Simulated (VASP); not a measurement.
MgTe:

```
Te Mg
1.0
     4.52000    0.00000    0.00000
    -2.26000    3.91443    0.00000
     0.00000    0.00000    7.33000
Te Mg
2 2
Direct
  0.66667 0.33333 0.88500
  0.33333 0.66667 0.38500
  0.66667 0.33333 0.50000
  0.33333 0.66667 0.00000
```

- Program: VASP 6.6.1
- Task: relaxation of cell and atoms
- Functional: AM05
- Potentials or basis: VASP PAW PBE potentials, release 64 (Te, Mg)
- Cutoff: 600 eV
- k mesh: 7 × 7 × 4
- Occupations: fermi-dirac, width 0.05 eV
- Spin: no spin polarisation

At the start: pressure 1.6 GPa; volume 32.42 Å³/atom.

Task: Where does the relaxation end?

Result: Over 10 steps the energy falls by 10.0 meV/atom and the volume is 33.82 Å³/atom (+4.3 %); space group P6_3mc (No. 186, to 0.05 Å).

The path:
```tsv
step	energy change (eV)	largest force (eV/Å)	pressure (GPa)	volume (Å³)
1	0.0000	0.2256	1.63	129.69
2	-0.0367	0.0578	-0.20	135.97
3	-0.0370	0.0698	-0.07	135.47
4	-0.0378	0.0456	-0.01	135.27
5	-0.0383	0.0063	0.09	134.87
6	-0.0388	0.0098	0.08	134.93
7	-0.0397	0.0218	0.04	135.09
8	-0.0398	0.0266	0.03	135.16
9	-0.0399	0.0062	0.00	135.25
10	-0.0400	0.0007	0.00	135.27
```

Final structure:
```yaml
crystal:
  lattice:
    - [4.58123, 0.00000, 0.00000]
    - [-2.29062, 3.96747, 0.00000]
    - [0.00000, 0.00000, 7.44243]
  atoms:
    - { symbol: Te, position: [0.66667, 0.33333, 0.88093] }
    - { symbol: Te, position: [0.33333, 0.66667, 0.38093] }
    - { symbol: Mg, position: [0.66667, 0.33333, 0.50407] }
    - { symbol: Mg, position: [0.33333, 0.66667, 0.00407] }
```

Caveat: the PAW data sets were made with another functional, which shifts forces and pressure a little.

Time and hardware: the AM05 cell relaxation behind this (4 atoms in its input) needed 6.2 min of wall time on one MPI rank of Intel Xeon Platinum 8175M (Skylake/Cascade Lake). Command: `mpirun -np 1 vasp_std > vasp.out`. The host was shared, so the time is rough.
